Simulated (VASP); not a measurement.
# TiSe (P4/nmm) in VASP: a series of runs

One crystal, TiSe, is run at these levels: PBE; tasks: single point.

Everything below comes from runs of VASP 6.6.1. Logs are shortened: lines on timing, memory, paths and dates and some standing lists are left out, and cuts for length are marked.

**1. Starting point**

Symmetry: P4/nmm, No. 129, tetragonal system. The conventional cell has a = 4.178 Å, b = 4.178 Å, c = 5.984 Å, α = 90.00°, β = 90.00°, γ = 90.00°. Se (site symmetry 4mm) is surrounded by 4 Ti at 2.53 Å. Ti (site symmetry -4m2) is surrounded by 4 Se at 2.53 Å.

The cell comes from a database or a generator and needn't be the stable form of this composition.

**2. Single point, PBE**

Input file INCAR:

```
PREC     = Accurate       # precision mode
ENCUT    = 500            # plane-wave cutoff, eV
EDIFF    = 1E-6           # SCF threshold, eV
ISMEAR   = 0              # smearing method
SIGMA    = 0.02           # smearing width, eV
LREAL    = False          # projectors in reciprocal space
LASPH    = True           # aspherical terms in the spheres
NELM     = 100            # most SCF steps
ALGO     = Fast           # electronic algorithm
ISIF     = 2              # what is computed and relaxed
LWAVE    = False          # write WAVECAR
LCHARG   = False          # write CHGCAR
GGA      = PE             # functional
NBANDS   = 26             # bands
```

Input file KPOINTS:

```
Automatic mesh
0
Gamma
  3 3 2
```

Input file POSCAR:

```
TiSe
1.0
    4.1783570000      0.0000000000      0.0000000000
    0.0000000000      4.1783570000      0.0000000000
    0.0000000000      0.0000000000      5.9844230000
Se Ti
2 2
Direct
    0.0000000000      0.5000000000      0.7605560000
    0.5000000000      0.0000000000      0.2394440000
    0.0000000000      0.0000000000      0.0000000000
    0.5000000000      0.5000000000      0.0000000000
```

Potentials or basis: VASP PAW PBE potentials, release 64 (Se_GW, Ti_sv_GW).

Launch:

```console
> cat potpaw_PBE.64/Se_GW/POTCAR potpaw_PBE.64/Ti_sv_GW/POTCAR > POTCAR
> mpirun -np 1 vasp_std > vasp.out
```

OUTCAR:

```text
PREC = Accurate
   ENCUT = 500
   EDIFF = 1E-6
   ISMEAR = 0
   LREAL = False
   LASPH = True
   NELM = 100
   ISIF = 2
   GGA = PE

 ion  position               nearest neighbor table
   1  0.000  0.500  0.761-   3 2.53   4 2.53   3 2.53   4 2.53
   2  0.500  0.000  0.239-   3 2.53   4 2.53   4 2.53   3 2.53
   3  0.000  0.000  0.000-   1 2.53   2 2.53   1 2.53   2 2.53
   4  0.500  0.500  0.000-   1 2.53   2 2.53   2 2.53   1 2.53

  LATTYP: Found a simple tetragonal cell.
 ALAT       =     4.1783570000
 C/A-ratio  =     1.4322431042

  Lattice vectors:

 A1 = (   4.1783570000,   0.0000000000,   0.0000000000)
 A2 = (   0.0000000000,   4.1783570000,   0.0000000000)
 A3 = (   0.0000000000,   0.0000000000,   5.9844230000)

Analysis of symmetry for initial positions (statically):
=====================================================================
 Subroutine PRICEL returns:
 Original cell was already a primitive cell.

 Routine SETGRP: Setting up the symmetry group for a
 simple tetragonal supercell.

 Subroutine GETGRP returns: Found 16 space group operations
 (whereof  8 operations were pure point group operations)
 out of a pool of 16 trial point group operations.

The static configuration has the point symmetry D_2d.
 The point group associated with its full space group is D_4h.

Analysis of symmetry for dynamics (positions and initial velocities):
=====================================================================
 Subroutine PRICEL returns:
 Original cell was already a primitive cell.

 Routine SETGRP: Setting up the symmetry group for a
 simple tetragonal supercell.

 Subroutine GETGRP returns: Found 16 space group operations
 (whereof  8 operations were pure point group operations)
 out of a pool of 16 trial point group operations.

The dynamic configuration has the point symmetry D_2d.
 The point group associated with its full space group is D_4h.

 Subroutine INISYM returns: Found 16 space group operations
 (whereof  8 operations are pure point group operations),
 and found     1 'primitive' translations

----------------------------------------------------------------------------------------

                                     Primitive cell

  volume of cell :     104.4800

  direct lattice vectors                    reciprocal lattice vectors
     4.178357000  0.000000000  0.000000000     0.239328521  0.000000000  0.000000000
     0.000000000  4.178357000  0.000000000     0.000000000  0.239328521  0.000000000
     0.000000000  0.000000000  5.984423000     0.000000000  0.000000000  0.167100487

  length of vectors
     4.178357000  4.178357000  5.984423000     0.239328521  0.239328521  0.167100487

  position of ions in fractional coordinates (direct lattice)
     0.000000000  0.500000000  0.760556000
     0.500000000  0.000000000  0.239444000
     0.000000000  0.000000000  0.000000000
     0.500000000  0.500000000  0.000000000

  ion indices of the primitive-cell ions
   primitive index   ion index
                 1           1
                 2           2
                 3           3
                 4           4

----------------------------------------------------------------------------------------

 KPOINTS: Automatic mesh

Automatic generation of k-mesh.
 Grid dimensions read from file:
 generate k-points for:    3    3    2

 Generating k-lattice:

  Cartesian coordinates                     Fractional coordinates (reciprocal lattice)
     0.079776174  0.000000000  0.000000000     0.333333333  0.000000000  0.000000000
     0.000000000  0.079776174  0.000000000     0.000000000  0.333333333  0.000000000
     0.000000000  0.000000000  0.083550244     0.000000000  0.000000000  0.500000000

  Length of vectors
     0.079776174  0.079776174  0.083550244

  Shift w.r.t. Gamma in fractional coordinates (k-lattice)
     0.000000000  0.000000000  0.000000000

 Subroutine IBZKPT returns following result:
 ===========================================

 Found      6 irreducible k-points:

 Following reciprocal coordinates:
            Coordinates               Weight
  0.000000  0.000000  0.000000      1.000000
  0.333333  0.000000  0.000000      4.000000
  0.333333  0.333333  0.000000      4.000000
  0.000000  0.000000  0.500000      1.000000
  0.333333  0.000000  0.500000      4.000000
  0.333333  0.333333  0.500000      4.000000
   k-points           NKPTS =      6   k-points in BZ     NKDIM =      6   number of bands    NBANDS=     26
   number of dos      NEDOS =    301   number of ions     NIONS =      4
   total plane-waves  NPLWV =  43200
   dimension x,y,z NGX =    30 NGY =   30 NGZ =   48
   dimension x,y,z NGXF=    60 NGYF=   60 NGZF=   96
   ions per type =               2   2
   NGX,Y,Z   is equivalent  to a cutoff of  11.94, 11.94, 13.33 a.u.
   NGXF,Y,Z  is equivalent  to a cutoff of  23.87, 23.87, 26.67 a.u.
 SYSTEM =  unknown system
   PREC   = accura    normal or accurate (medium, high low for compatibility)
   ISTART =      0    job   : 0-new  1-cont  2-samecut
   ICHARG =      2    charge: 1-file 2-atom 10-const
   ISPIN  =      1    spin polarized calculation?
   LNONCOLLINEAR =      F non collinear calculations
   LSORBIT =      F    spin-orbit coupling
   LASPH  =      T    aspherical Exc in radial PAW
   ENCUT  =  500.0 eV  36.75 Ry    6.06 a.u.   7.62  7.62 10.91*2*pi/ulx,y,z
   NELM   =    100;   NELMIN=  2; NELMDL= -5     # of ELM steps
   EDIFF  = 0.1E-05   stopping-criterion for ELM
   LREAL  =      F    real-space projection
   EDIFFG = 0.1E-04   stopping-criterion for IOM
   NSW    =      0    number of steps for IOM
   IBRION =     -1    ionic relax: 0-MD 1-quasi-New 2-CG
   NFREE  =      0    steps in history (QN), initial steepest desc. (CG)
   ISIF   =      2    stress and relaxation
   ISYM   =      2    0-nonsym 1-usesym 2-fastsym
   POTIM  = 0.5000    time-step for ionic-motion
   TEBEG  =    0.0;   TEEND  =   0.0 temperature during run
   PSTRESS=    0.0 pullay stress
   NELECT =      36.0000    total number of electrons
   NUPDOWN=      -1.0000    fix difference up-down
   EMIN   =  10.00;   EMAX   =-10.00  energy-range for DOS
   EFERMI =   0.00;   METHOD = LEGACY
   ISMEAR =     0;   SIGMA  =   0.02  broadening in eV -4-tet -1-fermi 0-gaus
   EFERMI_NEDOS =   21; number of points for ismear=-14 and -15
   IALGO  =     68    algorithm
   IMIX   =      4    mixing-type and parameters
     AMIX     =   0.40;   BMIX     =  1.00
     AMIX_MAG =   1.60;   BMIX_MAG =  1.00
  volume/ion in A,a.u.               =      26.12       176.27
  Fermi-wavevector in a.u.,A,eV,Ry     =   1.147707  2.168853 17.922035  1.317232
  Thomas-Fermi vector in A             =   2.284386
   LORBIT       =      0    0 simple, 1 ext, 2 COOP (PROOUT), +10 PAW based schemes
   GGA     = PE    functional components
   LHFCALC =     F    Hartree Fock is set to
   AEXX    =    0.0000 exact exchange contribution
   IVDW    =     0    specifies the selected vdW correction
   LEPSILON=     F    determine dielectric tensor
   LRPA    =     F    only Hartree local field effects (RPA)
 non-spin polarized calculation
 RMM-DIIS sequential band-by-band and
 Gauss-broadening in eV      SIGMA  =   0.02
  energy-cutoff  :      500.00
  volume of cell :      104.48
 maximum number of plane-waves:      2693
 NGX is ok and might be reduce to    30
   NGX = 15   NGY = 15   NGZ = 21

 number of electron      36.0000005 magnetization

 Free energy of the ion-electron system (eV)
  ---------------------------------------------------
  ext. energy  EPLUGINS =         0.00000000
  ---------------------------------------------------
  free energy    TOTEN  =       -30.44564223 eV

  energy without entropy =      -30.44312704  energy(sigma->0) =      -30.44438463

 E-fermi :   4.0786     XC(G=0):  -8.8733

 val. band max:        4.0785486403   @ k =   0.3333   0.0000   0.0000
 cond. band min:       4.1303826289   @ k =   0.3333   0.3333   0.5000
 fundamental gap:      0.0518339886
 Fermi energy:         4.0785511235

 k-point     1 :       0.0000    0.0000    0.0000
  band No.  band energies     occupation
      1     -53.0993      2.00000
      2     -53.0286      2.00000
      3     -29.5682      2.00000
      4     -29.4827      2.00000
      5     -29.4286      2.00000
      6     -29.4286      2.00000
[... 18 lines left out ...]
     25       7.1577      0.00000
     26       7.1780      0.00000

 k-point     2 :       0.3333    0.0000    0.0000
  band No.  band energies     occupation
      1     -53.0813      2.00000
      2     -53.0459      2.00000
      3     -29.5455      2.00000
      4     -29.5026      2.00000
      5     -29.3689      2.00000
      6     -29.3583      2.00000
[... 18 lines left out ...]
     25       6.7275      0.00000
     26       7.1849      0.00000

 k-point     3 :       0.3333    0.3333    0.0000
  band No.  band energies     occupation
      1     -53.0721      2.00000
      2     -53.0544      2.00000
      3     -29.5338      2.00000
      4     -29.5116      2.00000
      5     -29.4712      2.00000
      6     -29.4026      2.00000
[... 18 lines left out ...]
     25       6.6554      0.00000
     26       7.9124      0.00000

 k-point     4 :       0.0000    0.0000    0.5000
  band No.  band energies     occupation
      1     -53.0992      2.00000
      2     -53.0286      2.00000
      3     -29.5682      2.00000
      4     -29.4826      2.00000
      5     -29.4285      2.00000
      6     -29.4285      2.00000
[... 18 lines left out ...]
     25       7.2429      0.00000
     26       7.5638      0.00000

 k-point     5 :       0.3333    0.0000    0.5000
  band No.  band energies     occupation
      1     -53.0814      2.00000
      2     -53.0459      2.00000
      3     -29.5459      2.00000
      4     -29.5026      2.00000
      5     -29.3689      2.00000
      6     -29.3584      2.00000
[... 18 lines left out ...]
     25       7.1124      0.00000
     26       8.1677      0.00000

 k-point     6 :       0.3333    0.3333    0.5000
  band No.  band energies     occupation
      1     -53.0721      2.00000
      2     -53.0545      2.00000
      3     -29.5340      2.00000
      4     -29.5118      2.00000
      5     -29.4713      2.00000
      6     -29.4026      2.00000
[... 18 lines left out ...]
     25       6.8084      0.00000
     26       9.6304      0.00000

------------------------ aborting loop because EDIFF is reached ----------------------------------------

  FORCE on cell =-STRESS in cart. coord.  units (eV):
  Direction    XX          YY          ZZ          XY          YZ          ZX
  --------------------------------------------------------------------------------------
  -------------------------------------------------------------------------------------
  Total       -0.2929336     -0.2929336     -0.1608615      0.0000000     -0.0000000      0.0000000
  in kB       -4.4920687     -4.4920687     -2.4667740      0.0000000     -0.0000000      0.0000000
  external PRESSURE =      -3.8169705 kB  Pullay stress =       0.0000000 kB

 VOLUME and BASIS-vectors are now :
 -----------------------------------------------------------------------------
  energy-cutoff  :      500.00
  volume of cell :      104.48
      direct lattice vectors                 reciprocal lattice vectors
     4.178357000  0.000000000  0.000000000     0.239328521  0.000000000  0.000000000
     0.000000000  4.178357000  0.000000000     0.000000000  0.239328521  0.000000000
     0.000000000  0.000000000  5.984423000     0.000000000  0.000000000  0.167100487

 POSITION                                       TOTAL-FORCE (eV/Angst)
 -----------------------------------------------------------------------------------
      0.00000      2.08918      4.55149        -0.000000      0.000000     -0.156884
      2.08918      0.00000      1.43293         0.000000     -0.000000      0.156884
      0.00000      0.00000      0.00000         0.000000      0.000000      0.000000
      2.08918      2.08918      0.00000         0.000000      0.000000      0.000000
 -----------------------------------------------------------------------------------
    total drift:                                0.000000      0.000000      0.000000

  FREE ENERGIE OF THE ION-ELECTRON SYSTEM (eV)
  ---------------------------------------------------
  free  energy   TOTEN  =       -30.4456422269 eV

  energy  without entropy=      -30.4431270415  energy(sigma->0) =      -30.44438463
```

Wall time 39 s (1 thread of Intel Xeon 6975P-C (Granite Rapids), shared host); peak memory 0.2 GiB.

What came out:

* Free energy: -30.4456 eV
* Pressure: -0.4 GPa
* Largest force: 0.157 eV/Å
* Band gap on the k mesh: none (metal or under the smearing width)

Forces on the atoms (eV/Å):
```
Se   0.000  0.000 -0.157
Se   0.000  0.000  0.157
Ti   0.000  0.000  0.000
Ti   0.000  0.000  0.000
```

Caveat: the k mesh is coarse (spacing up to 0.52 Å⁻¹), so the values aren't converged; this functional lacks dispersion, which binds the layers, so the pressure and a relaxed spacing across them are unreliable.

**3. Single point, PBE**

This run uses another cell than the first one, of 91.07 Å³/atom, 3.487 times its volume.

Input file INCAR:

```
PREC = Accurate
ENCUT = 600
EDIFF = 1E-7
ISMEAR = 1
SIGMA = 0.1
LREAL = False
LASPH = True
NELM = 120
ALGO = Normal
ISIF = 2
LWAVE = False
LCHARG = False
LDIPOL = True
IDIPOL = 3
DIPOL = 0.5 0.5 0.500
GGA = PE
NBANDS = 30
LVHAR = True
LVACPOTAV = True
```

Input file KPOINTS:

```
Automatic mesh
0
Gamma
  16 16 1
```

Input file POSCAR:

```
TiSe
1.0
    4.1783570000      0.0000000000      0.0000000000
    0.0000000000      4.1783570000      0.0000000000
    0.0000000000      0.0000000000     20.8658683614
Se Ti
2 2
Direct
    0.0000000000      0.5000000000      0.4313264056
    0.5000000000      0.0000000000      0.5686735944
    0.5000000000      0.5000000000      0.5000000000
    0.0000000000      0.0000000000      0.5000000000
```

Potentials or basis: VASP PAW PBE potentials, release 64 (Se, Ti_sv).

Launch:

```console
> cat potpaw_PBE.64/Se/POTCAR potpaw_PBE.64/Ti_sv/POTCAR > POTCAR
> mpirun -np 1 vasp_std > vasp.out
```

OUTCAR:

```text
PREC = Accurate
   ENCUT = 600
   EDIFF = 1E-7
   ISMEAR = 1
   LREAL = False
   LASPH = True
   NELM = 120
   ISIF = 2
   GGA = PE

 Found     45 irreducible k-points:

 Following reciprocal coordinates:
            Coordinates               Weight
  0.000000  0.000000  0.000000      1.000000
  0.062500  0.000000  0.000000      4.000000
  0.125000  0.000000  0.000000      4.000000
  0.187500  0.000000  0.000000      4.000000
  0.250000  0.000000  0.000000      4.000000
  0.312500  0.000000  0.000000      4.000000
   k-points           NKPTS =     45   k-points in BZ     NKDIM =     45   number of bands    NBANDS=     30
   number of dos      NEDOS =    301   number of ions     NIONS =      4
[... 283 lines left out ...]
  Total       -0.1825652     -0.1825652      0.0420899      0.0000000      0.0000000      0.0000000
  in kB       -0.8029362     -0.8029362      0.1851146      0.0000000      0.0000000      0.0000000
  external PRESSURE =      -0.4735859 kB  Pullay stress =       0.0000000 kB

 VOLUME and BASIS-vectors are now :
 -----------------------------------------------------------------------------
  energy-cutoff  :      600.00
  volume of cell :      364.29
      direct lattice vectors                 reciprocal lattice vectors
     4.178357000  0.000000000  0.000000000     0.239328521  0.000000000  0.000000000
     0.000000000  4.178357000  0.000000000     0.000000000  0.239328521  0.000000000
     0.000000000  0.000000000 20.865868361     0.000000000  0.000000000  0.047925156

 POSITION                                       TOTAL-FORCE (eV/Angst)
 -----------------------------------------------------------------------------------
      0.00000      2.08918      9.00000        -0.000000     -0.000000     -0.019590
      2.08918      0.00000     11.86587         0.000000      0.000000      0.019590
      2.08918      2.08918     10.43293        -0.000000     -0.000000      0.000000
      0.00000      0.00000     10.43293         0.000000     -0.000000      0.000000
 -----------------------------------------------------------------------------------
    total drift:                                0.000000      0.000000      0.000000

  FREE ENERGIE OF THE ION-ELECTRON SYSTEM (eV)
  ---------------------------------------------------
  free  energy   TOTEN  =       -25.9964682521 eV

  energy  without entropy=      -25.9954004169  energy(sigma->0) =      -25.99611231

 vacuum level on the upper side and lower side of the slab         2.402         2.402
```

It took 6.9 min on 1 thread of Intel Xeon 6975P-C (Granite Rapids), shared host; peak memory 0.86 GiB.

These settings aren't checked as converged: the numbers below hold their error.

What came out:

- Free energy: -25.9965 eV
- Largest force: 0.020 eV/Å
- Band gap on the k mesh: none (metal or under the smearing width)
- Work function of the upper face: 4.22 eV
- Work function of the lower face: 4.22 eV

**4. For comparison**

An earlier run on the cell as given: functional PBE; potentials or basis VASP PAW PBE potentials, release 64 (Se, Ti_sv); cutoff 520 eV; k mesh 7 × 7 × 5; occupations fermi-dirac, width 0.05 eV; no spin polarisation.

- Pressure: 0.0 GPa
- Largest force: 0.018 eV/Å
- Band gap on the k mesh: none (metal or under the smearing width)
